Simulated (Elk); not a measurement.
CeSb (Fm-3m), DFT, LDA (Perdew-Wang)+U, all-electron APW+lo, Dirac cores, scalar-relativistic bands with second-variational spin-orbit coupling in Elk 11.2.3 with local patches.

Command: `OMP_NUM_THREADS=2 elk`

```
tasks
  0
  15

xctype
  3

rgkmax
  7.5

gmaxvr
  14.0

lmaxapw
  9

lmaxo
  7

lmaxi
  2

nrmtscf
  1.5

nempty
  14

epspot
  1e-06

epsengy
  1e-05

maxscl
  160

lradstp
  4

swidth
  0.0018375

reducebf
  0.5

spinpol
  .true.

cmagz
  .true.

spinorb
  .true.

sppath
  './'

avec
  0.00000000000 6.04617873574 6.04617873574
  6.04617873574 0.00000000000 6.04617873574
  6.04617873574 6.04617873574 0.00000000000

atoms
  2
  'Ce.in'
  1
  0.000000000000 0.000000000000 0.000000000000   0.00000 0.00000 -0.50000
  'Sb.in'
  1
  0.500000000000 0.500000000000 0.500000000000   0.00000 0.00000 0.00000

ngridk
  7 7 7

dft+u
  1 1
  1 3 0.165372 0.018375

wplot
  90 100 1
  0 0.33
```

**Question.** How does this run end?

**Answer.** The run did not converge.
```
┌─────────────────────────────────┐
│ Elk code version 11.2.3 started │
└─────────────────────────────────┘

┌──────────────────┐
│ Current task : 0 │
└──────────────────┘

[remarks of the patched build are left out]
Warning(gndstate): failed to reach self-consistency after 160 loops

[remarks of the patched build are left out]
┌───────────────────┐
│ Current task : 15 │
└───────────────────┘

[remarks of the patched build are left out]
Info(writelsj):
 muffin-tin L, S and J expectation values written to LSJ.OUT

┌──────────────────┐
│ Elk code stopped │
└──────────────────┘

--- INFO.OUT, end ---
1                    :  -0.4035595629
  species : 2 (Sb)
   atom 1                    :   0.7798800772E-02
 total in muffin-tins        :  -0.3957607621
 total moment                :  -0.4075172604

RMS change in Kohn-Sham potential (target) :   0.9709030156E-05 (  0.1000000000E-05)
Absolute change in total energy (target)   :   0.5319127558E-04 (  0.1000000000E-04)

┌───────────────────┐
│ Loop number : 160 │
└───────────────────┘

Reached self-consistent loops maximum

Energies :
 Fermi                       :     0.24060890189567
 sum of occupied eigenvalues :     -9391.8175839682
 electron kinetic            :      16335.523389202
 core electron kinetic       :      16117.056744156
 Coulomb                     :     -31303.732919570
 Coulomb potential           :     -25237.985346038
 nuclear-nuclear             :     -1397.3934403581
 electron-nuclear            :     -34599.967114569
 Hartree                     :      4693.6276353570
 Madelung                    :     -18684.740246551
 xc potential                :     -489.34851147505
 xc effective B-field        :    -0.71104738727030E-02
 external B-field            :      0.0000000000000
 exchange                    :     -358.38776582104
 correlation                 :     -10.532834521608
 DFT+U                       :     0.71344443475532E-01
 electron entropic           :    -0.14074021332436E-03
 total energy                :     -15337.058927008
 (external B-field energy excluded from total)

Density of states at Fermi energy :    13.69733684
 (states/Hartree/unit cell)

Estimated indirect band gap :   0.9487891894E-03
 from k-point 5 to k-point 17
Estimated direct band gap   :   0.1771742608E-02
 at k-point 37

Charges :
 core                        :    82.00000000
 valence                     :    27.00000000
 interstitial                :    4.182218861
 muffin-tins (core leakage)
  species : 1 (Ce)
   atom 1                    :    55.60673344     (  0.1345142979E-03)
  species : 2 (Sb)
   atom 1                    :    49.21104770     (  0.8166038595E-03)
 total in muffin-tins        :    104.8177811
 total calculated charge     :    108.9986320
 total charge                :    109.0000000
 error                       :   0.1367962689E-02

Moments :
 interstitial                :  -0.1175102685E-01
 muffin-tins
  species : 1 (Ce)
   atom 1                    :  -0.4033446246
  species : 2 (Sb)
   atom 1                    :   0.7801989881E-02
 total in muffin-tins        :  -0.3955426347
 total moment                :  -0.4072936615

┌──────────────────────────────┐
│ Self-consistent loop stopped │
└──────────────────────────────┘

Warning : core states of species 1 leak from the muffin-tin :   0.1345142979E-03

Warning : core states of species 2 leak from the muffin-tin :   0.8166038595E-03

Warning : forces or DFT+U at lmaxo under 8 : 7

Wrote STATE.OUT
```

Cost: the Elk run behind this (2 atoms in its input) lasted 6.9 min of wall time on 2 threads of Arm Neoverse V2. The host was shared with other jobs.
